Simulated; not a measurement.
InAgO2 (started from an entry of an open crystallographic database) at its r2SCAN geometry, run at 4 levels of theory. Calculated for a static, non-magnetic cell.

The LDA input:
```yaml
crystal:
  lattice:
    - [1.6421288569, 0.9480835376, 6.3169382804]
    - [-1.6421288569, 0.9480835376, 6.3169382804]
    - [0.0, -1.8961670752, 6.3169382804]
  atoms:
    - { symbol: In, position: [0.5, 0.5, 0.5] }
    - { symbol: Ag, position: [0.0, 0.0, 0.0] }
    - { symbol: O, position: [0.109969549, 0.109969549, 0.109969549] }
    - { symbol: O, position: [0.890030451, 0.890030451, 0.890030451] }
kpoints:
  mp_grid: { grid: [10, 10, 10] }
  band_path:
    path:
      - [0.0, 0.0, 0.0]
      - [0.5, 0.5, 0.5]
      - [0.818316143, 0.181683857, 0.5]
      - [0.5, -0.181683857, 0.181683857]
      - [0.5, 0.0, 0.0]
      - [0.3408419285, -0.3408419285, 0.0]
      - [0.6591580715, 0.0, 0.3408419285]
      - [0.5, 0.0, 0.5]
      - [0.0, 0.432292, -0.432292]
    npoints: 1
hamiltonian:
  xc: lda
scf:
  occupations: { method: fixed }
  n_extra_bands: 5
output:
  forces: true
  stress: true
  eigenvalues: true
```

Main results, then, where recorded, the levels near the gap in eV from the Fermi energy (columns number the bands from 0), one row a point of the path (Γ, T, H₂, H₀, L, S₀, S₂, F, S₂–F (0.57)):
```
Crystal: 4 atoms, lattice volume = 59.008 Å³
Symmetry: 12 space group operations
Space group: R-3m (ITA 166)
```
```
Basis set: ecut = 420 eV, 1173 PW (Γ), FFT grids on a1−a3, a2−a3, a3
Bands: 27, of which v1, the nominal top of the filled ones, is band 22 counted from 1 (21 counted from 0)
k-points: 116 of 1000
Free energy (F): -14024.969810 eV
Fermi energy:    9.466376 eV
--- Forces (eV/Å), atoms counted from 1 ---
  atom   1  In      0.00000      0.00000      0.00000
  atom   2  Ag      0.00000      0.00000      0.00000
  atom   3  O       0.00000      0.00000    -0.20215
  atom   4  O       0.00000      0.00000      0.20215
--- Stress (GPa, compression-positive) ---
       -4.231464       0.000000       0.000000
        0.000000      -4.231464       0.000000
        0.000000       0.000000      -8.477472
  P = ⅓ Tr σ = -5.6468 GPa (-56.468 kbar)
```
```tsv
band_17	band_18	band_19	band_20	band_21	band_22	band_23	band_24
-2.689	-2.117	-2.117	-0.706	-0.706	0.255	4.371	5.125
-2.753	-1.421	-1.421	-1.155	-1.155	1.768	3.248	5.761
-2.651	-2.435	-1.636	-1.476	-0.048	5.126	5.921	5.936
-2.651	-2.435	-1.636	-1.476	-0.048	5.126	5.921	5.936
-2.023	-1.905	-1.777	-1.371	-0.362	3.090	4.934	5.272
-2.629	-2.296	-1.996	-1.320	-0.065	5.383	5.680	5.940
-2.629	-2.296	-1.996	-1.320	-0.065	5.383	5.680	5.940
-3.055	-2.487	-1.905	-0.586	0.000	3.329	4.975	6.517
-2.891	-2.316	-2.053	-0.810	0.000	3.763	5.238	6.778
```

With LDA the valence top lies at S₂–F (0.57 of the way from S₂) and the conduction bottom at Γ, 0.26 eV higher; the smallest vertical gap, at Γ, is 0.96 eV.

Problem. Another run on the same cell gave
```
Basis set: ecut = 420 eV, 1173 PW (Γ), FFT grids on a1−a3, a2−a3, a3
Bands: 54, of which v1, the nominal top of the filled ones, is band 44 counted from 1 (43 counted from 0)
k-points: 116 of 1000
Free energy (F): -14326.695382 eV
Fermi energy:    10.093882 eV
--- Forces (eV/Å), atoms counted from 1 ---
  atom   1  In      0.00000      0.00000      0.00000
  atom   2  Ag      0.00000      0.00000      0.00000
  atom   3  O       0.00000      0.00000    -0.20091
  atom   4  O       0.00000      0.00000      0.20091
--- Stress (GPa, compression-positive) ---
        4.805996       0.000000       0.000000
        0.000000       4.805996       0.000000
        0.000000       0.000000       4.263251
  P = ⅓ Tr σ = 4.6251 GPa (46.251 kbar)
```
```tsv
band_34	band_35	band_36	band_37	band_38	band_39	band_40	band_41	band_42	band_43	band_44	band_45	band_46	band_47	band_48	band_49
-2.798	-2.798	-2.332	-2.332	-2.271	-2.271	-0.964	-0.964	-0.894	-0.894	0.137	0.137	4.342	4.342	5.049	5.049
-2.799	-2.799	-1.635	-1.635	-1.618	-1.618	-1.443	-1.443	-1.288	-1.288	1.690	1.690	3.100	3.100	5.773	5.773
-2.932	-2.932	-2.576	-2.576	-1.863	-1.863	-1.657	-1.657	-0.238	-0.238	5.014	5.014	5.820	5.820	5.941	5.941
-2.932	-2.932	-2.576	-2.576	-1.863	-1.863	-1.657	-1.657	-0.238	-0.238	5.014	5.014	5.820	5.820	5.941	5.941
-2.221	-2.221	-2.173	-2.173	-1.914	-1.914	-1.571	-1.571	-0.553	-0.553	3.010	3.010	4.865	4.865	5.257	5.257
-2.766	-2.766	-2.486	-2.486	-2.191	-2.191	-1.522	-1.522	-0.253	-0.253	5.258	5.258	5.595	5.595	5.943	5.943
-2.766	-2.766	-2.486	-2.486	-2.191	-2.191	-1.522	-1.522	-0.253	-0.253	5.258	5.258	5.595	5.595	5.943	5.943
-3.248	-3.248	-2.705	-2.705	-2.135	-2.135	-0.810	-0.810	-0.192	-0.192	3.223	3.223	4.941	4.941	6.489	6.489
-3.054	-3.054	-2.546	-2.546	-2.258	-2.258	-1.028	-1.028	-0.191	-0.191	3.654	3.654	5.201	5.201	6.735	6.735
```
Which level of theory and mesh gave it?

Solution. It is PBE+SOC, on 10×10×10; the blocks that differ from the first input, but for the band path:
```yaml
hamiltonian:
  xc: pbe
scf:
  occupations: { method: fermi_dirac, width: 0.02 }
  n_extra_bands: 10
magnetization:
  noncollinear: true
  spin_orbit: true
```
The PBE+SOC gap is indirect, 0.33 eV (S₂–F (0.57 of the way from S₂) to Γ), below the direct gap of 1.03 eV at Γ. The mean pressure at these positions is +4.63 GPa, compression counted positive.

r2SCAN. Against the first input these blocks differ (the band path and keys that only write files left aside):
```yaml
hamiltonian:
  xc: r2scan
```

```
Basis set: ecut = 500 eV, 1451 PW (Γ), FFT grids on a1−a3, a2−a3, a3
Bands: 27, of which v1, the nominal top of the filled ones, is band 22 counted from 1 (21 counted from 0)
k-points: 116 of 1000
Free energy (F): -14352.701445 eV
Fermi energy:    9.586095 eV
--- Forces (eV/Å), atoms counted from 1 ---
  atom   1  In      0.00000      0.00000      0.00000
  atom   2  Ag      0.00000      0.00000      0.00000
  atom   3  O       0.00000      0.00000    -0.00008
  atom   4  O       0.00000      0.00000      0.00008
--- Stress (GPa, compression-positive) ---
        0.000730       0.000000       0.000000
        0.000000       0.000730       0.000000
        0.000000       0.000000       0.007626
  P = ⅓ Tr σ = 0.0030 GPa (0.030 kbar)
```
```tsv
band_17	band_18	band_19	band_20	band_21	band_22	band_23	band_24
-2.659	-2.170	-2.170	-0.776	-0.776	0.729	5.053	5.762
-2.944	-1.496	-1.496	-1.215	-1.215	2.350	3.633	6.586
-2.792	-2.600	-1.697	-1.518	-0.040	5.667	6.469	6.847
-2.792	-2.600	-1.697	-1.518	-0.040	5.667	6.469	6.847
-2.084	-2.046	-1.845	-1.437	-0.371	3.655	5.591	6.081
-2.790	-2.389	-2.054	-1.371	-0.056	5.922	6.237	6.848
-2.790	-2.389	-2.054	-1.371	-0.056	5.922	6.237	6.848
-3.092	-2.522	-2.106	-0.650	-0.001	3.847	5.713	7.315
-2.918	-2.363	-2.242	-0.871	0.003	4.278	5.983	7.557
```

r2SCAN gives an indirect gap of 0.73 eV, from S₂–F (0.57 of the way from S₂) to Γ; the least direct gap is 1.51 eV at Γ. The mean stress is close to zero (0.00 GPa).

Problem. In the first input these blocks are replaced (the band path and keys that only write files left aside):
```yaml
kpoints:
  mp_grid: { grid: [6, 6, 6] }
hamiltonian:
  xc: hse06
```
What comes out?

Solution.
```
Basis set: ecut = 420 eV, 1173 PW (Γ), FFT grids on a1−a3, a2−a3, a3
Bands: 27, of which v1, the nominal top of the filled ones, is band 22 counted from 1 (21 counted from 0)
k-points: 32 of 216
Exchange kernel: α = 0.2500, screened, ω = 0.2079 Å⁻¹, Wigner–Seitz truncation, v(0) = 1045.1560 eV·Å³, q-mesh 6×6×6
hybrid outer 1: dexx = +2.275e-2 eV, tail = 4.61e-5 eV
hybrid outer 2: dexx = +9.176e-7 eV, tail = 2.25e-8 eV, Δε = 2.50e-3 eV, ΔF = 5.93e-3 eV/Å
Free energy (F): -14329.178275 eV
Fermi energy:    8.922050 eV
--- Forces (eV/Å), atoms counted from 1 ---
  atom   1  In      0.00000      0.00000      0.00000
  atom   2  Ag      0.00000      0.00000      0.00000
  atom   3  O       0.00000      0.00000      0.04317
  atom   4  O       0.00000      0.00000    -0.04317
--- Stress (GPa, compression-positive) ---
        0.532764       0.000000       0.000000
        0.000000       0.532764       0.000000
        0.000000       0.000000      -0.408591
  P = ⅓ Tr σ = 0.2190 GPa (2.190 kbar)
```
```tsv
band_17	band_18	band_19	band_20	band_21	band_22	band_23	band_24
-2.690	-2.231	-2.231	-0.894	-0.894	1.628	6.001	6.971
-3.404	-1.547	-1.547	-1.391	-1.391	3.287	4.702	7.543
-3.197	-2.968	-1.967	-1.637	-0.032	6.569	7.379	8.033
-3.197	-2.968	-1.967	-1.637	-0.032	6.569	7.379	8.033
-2.418	-2.175	-2.080	-1.478	-0.420	4.468	6.627	7.201
-3.209	-2.626	-2.353	-1.518	-0.049	6.824	7.141	8.037
-3.209	-2.626	-2.353	-1.518	-0.049	6.824	7.141	8.037
-3.195	-2.920	-2.508	-0.748	0.000	4.673	6.825	8.261
-3.101	-2.703	-2.631	-0.993	0.009	5.118	7.108	8.771
```
HSE06 gives an indirect gap of 1.62 eV, from S₂–F (0.57 of the way from S₂) to Γ; the least direct gap is 2.52 eV at Γ. With the atoms held, the mean pressure is +0.2 GPa (compression positive). The stress of a hybrid is loosely converged here.

The hybrids run on coarser meshes, which limits their stresses and small splittings of levels.

Totals of different functionals, or with and without spin-orbit coupling, can't be compared.

Only the levels marked +SOC include spin-orbit coupling.

Time and hardware: 7 timed runs behind this (inputs of 4 atoms) needed 20 s to 12 min of wall time each (median 45 s), on 2 threads (processor not recorded). For example: PBE band structure, 20 s; LDA single point, 25 s; r2SCAN single point, 39 s; PBE relaxation, 45 s; r2SCAN relaxation, 85 s; HSE06 single point, 12 min. Launch command: `dft run input.yaml --threads 2 --pin off --max-ram 2211MiB --backend cpu --events-out ev --progress --plain --runs-dir out`. The times give a sense of scale, and aren't a controlled comparison. The program was a development build.
